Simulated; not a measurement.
# LaSe: the cost of one run

Method: DFT PBEsol, scalar-relativistic, plane waves, PAW.

## (1) Starting point

Symmetry: Pm-3m, No. 221, cubic system. The conventional cell has a = 3.651 Å, b = 3.651 Å, c = 3.651 Å, α = 90.00°, β = 90.00°, γ = 90.00°. La (site symmetry m-3m) is surrounded by 8 Se at 3.16 Å. Se (site symmetry m-3m) has 8 La at 3.16 Å as nearest neighbours.

Structure file:

```
La Se
1.0
     3.65141    0.00000    0.00000
     0.00000    3.65141    0.00000
     0.00000    0.00000    3.65141
La Se
1 1
Direct
  0.00000 0.00000 0.00000
  0.50000 0.50000 0.50000
```

An earlier run at PBEsol left this cell at 24.342 Å³/atom and 0.00 GPa (12×12×12 mesh).

## (2) Volume × 0.96

input.yaml

```yaml
crystal:
  lattice:
    - [3.6020596264, 0.0, 0.0]
    - [0.0, 3.6020596264, 0.0]
    - [0.0, 0.0, 3.6020596264]
  atoms:
    - { symbol: La, position: [0.0, 0.0, 0.0] }
    - { symbol: Se, position: [0.5, 0.5, 0.5] }
basis:
  ecutwfc: 420
  ecutrho_ratio: 4
kpoints:
  mp_grid: { grid: [12, 12, 12] }
hamiltonian:
  xc: pbesol
scf:
  occupations: { method: gaussian, width: 0.05 }
output:
  forces: true
  stress: true
  eigenvalues: true
```

Command:

```sh
dft run input.yaml --threads 2 --pin off --max-ram 5120MiB --backend cpu --events-out ev --progress --plain --runs-dir out
```

What time and memory should one allow on 2 threads of Intel Xeon at 2.50GHz (Skylake/Cascade Lake), shared host?

About 4.4 s, with a peak of 0.4 GiB.
